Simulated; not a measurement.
## Why doesn't this MgCrO4 calculation finish?

MgCrO4 is taken in the coordinates of a database entry, unrelaxed (space group Cmcm), 12 atoms in the cell. Forces or pressure are large there, so the entry is far from the computed equilibrium and may be faulty or of a sample under other conditions, or the chosen U doesn't suit it. Source: COD entry 1008083, which need not be the ambient phase.

The calculation used DFT, PBE+U, PAW, plane waves, scalar-relativistic in a development build ahead of 0.2.0.

```yaml
crystal:
  lattice:
    - [2.7485, -4.184, 0.0]
    - [2.7485, 4.184, 0.0]
    - [0.0, 0.0, 6.147]
  atoms:
    - { symbol: Mg, position: [0.0, 0.0, 0.0] }
    - { symbol: Mg, position: [0.0, 0.0, 0.5] }
    - { symbol: Cr, position: [0.645, 0.355, 0.25], spin: 3.0 }
    - { symbol: Cr, position: [0.355, 0.645, 0.75], spin: -3.0 }
    - { symbol: O, position: [0.76, 0.24, 0.03] }
    - { symbol: O, position: [0.24, 0.76, 0.53] }
    - { symbol: O, position: [0.24, 0.76, 0.97] }
    - { symbol: O, position: [0.76, 0.24, 0.47] }
    - { symbol: O, position: [0.28, 0.24, 0.25] }
    - { symbol: O, position: [0.72, 0.76, 0.75] }
    - { symbol: O, position: [0.24, 0.28, 0.75] }
    - { symbol: O, position: [0.76, 0.72, 0.25] }
magnetization:
  spin_polarized: true
hamiltonian:
  xc: pbe
  pseudopotentials: { kind: paw }
  hubbard: { sites: [{ species: Cr, l: d, u_eff: 5.8 }] }
basis:
  ecutwfc: 420
kpoints:
  mp_grid: { grid: [4, 4, 3] }
scf:
  occupations: { method: gaussian, width: 0.02 }
  lower_state_search: "off"
  max_iter: 8
output:
  forces: true
  stress: true
```

The starting density is a sum of atomic densities.

Only one magnetic start was run, with no search, so the state need not be the lowest.

Command:
```sh
dft run input.yaml --threads 2 --pin off --max-ram 5120MiB --backend cpu --events-out ev --progress --plain --runs-dir out
```

Time: 15 s on 2 threads of Arm Neoverse V1 (shared host), peak memory 0.52 GiB.

```tsv
iteration	Harris–Foulkes energy + 15133 (eV)	largest residual (eV)	M (μB)	absolute moment (μB)
1	0.3093	1.35e+01	0.00	5.74
2	0.6927	2.72e+00	0.00	6.51
3	0.2626	1.79e+00	0.00	5.82
4	-0.4163	1.26e+00	0.00	5.51
5	-0.7628	1.83e-01	0.00	4.05
6	-0.9763	6.48e-01	0.00	3.31
7	-0.9585	2.62e-02	0.00	2.52
8	-1.0128	2.01e-02	0.00	1.51
```

The run ends with: did not converge after 8 iterations: dr2 = 2.01e-2 (threshold 1.00e-7), under the density mixer `msr1`, which `scf.mixing.algorithm: auto` chose by the deck's other keys (type `scf.mixing.algorithm: msr1` to keep it) [...]

**Question.** What is going wrong, and which changes make it converge?

**Answer.** The run is cut off after 8 iterations, too early to settle (residual 1.4e+01 eV at the start, 2.0e-02 eV at the end). The setting at fault is “iteration limit 8”: with the default settings (MSR1 mixing, preconditioner Resta) the same cell converges in 26 iterations, non-magnetic, a gap of 2.18 eV on the k-mesh. The iteration limit is simply too low. Changes that cure it: iteration limit raised to 200 (26 iterations).
